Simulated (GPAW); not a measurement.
Input of a GPAW 26.7.0 run:

run.py

```python
from ase.dft.bandgap import bandgap
from ase.io import read, write
from ase.units import GPa
from gpaw import GPAW, PW

atoms = read('NaTiO2.xyz')

calc = GPAW(mode=PW(650),
            xc='PBE',
            kpts={'size': (8, 8, 8), 'gamma': True},
            occupations={'name': 'fermi-dirac', 'width': 0.05},
            nbands=29,
            maxiter=120,
            txt='gpaw.txt')
atoms.calc = calc
energy = atoms.get_potential_energy()
forces = atoms.get_forces()
stress = atoms.get_stress()
calc.write('gs.gpw')
write('result.traj', atoms)
print(f'Energy: {energy:.6f} eV')
print('Forces (eV/A):')
print(forces.round(4))
print('Stress (GPa):', (stress / GPa).round(3))
print('Fermi level:', round(calc.get_fermi_level(), 4), 'eV')
print(f'Gap: {bandgap(calc)[0]:.4f} eV, direct: {bandgap(calc, direct=True)[0]:.4f} eV')
```

File NaTiO2.xyz:

```xyz
4
Lattice="1.5065914500 0.8698309792 5.3990454898 -1.5065914500 0.8698309792 5.3990454898 0.0000000000 -1.7396619584 5.3990454898" Properties=species:S:1:pos:R:3 pbc="T T T"
Ti     0.0000000000      0.0000000000      8.0985682347
Na     0.0000000000      0.0000000000      0.0000000000
O      0.0000000000      0.0000000000      3.8257051624
O      0.0000000000      0.0000000000     12.3714313070
```

Potentials or basis: GPAW PAW data sets (gpaw-data 1.2.1), pw.

The run is started by

```sh
$ OMP_NUM_THREADS=1 python run.py
```

Question: Estimate the pressure.

Answer: 0.2 GPa.

Question: Estimate the band gap on the k mesh.

Answer: None (metal or under the smearing width).

Forces on the atoms (eV/Å):
```
Ti   0.000  0.000  0.000
Na   0.000  0.000  0.000
O    0.000  0.000  0.263
O    0.000  0.000 -0.263
```

Caveat: the cutoff is short for stress and forces, so pressures can be off by a GPa or more; an odd number of electrons without spin polarisation forces a metal; a magnetic or distorted state may lie lower; semilocal functionals often make such compounds metallic where correlation or magnetic order opens a gap, which also shifts bond lengths; the program warned that so skewed a cell can give wrong results.

Cost: a run of the PBE single point behind this (4 atoms in its input) took 2.2 min on one thread of Arm Neoverse V2. The host was shared, so the time is rough.
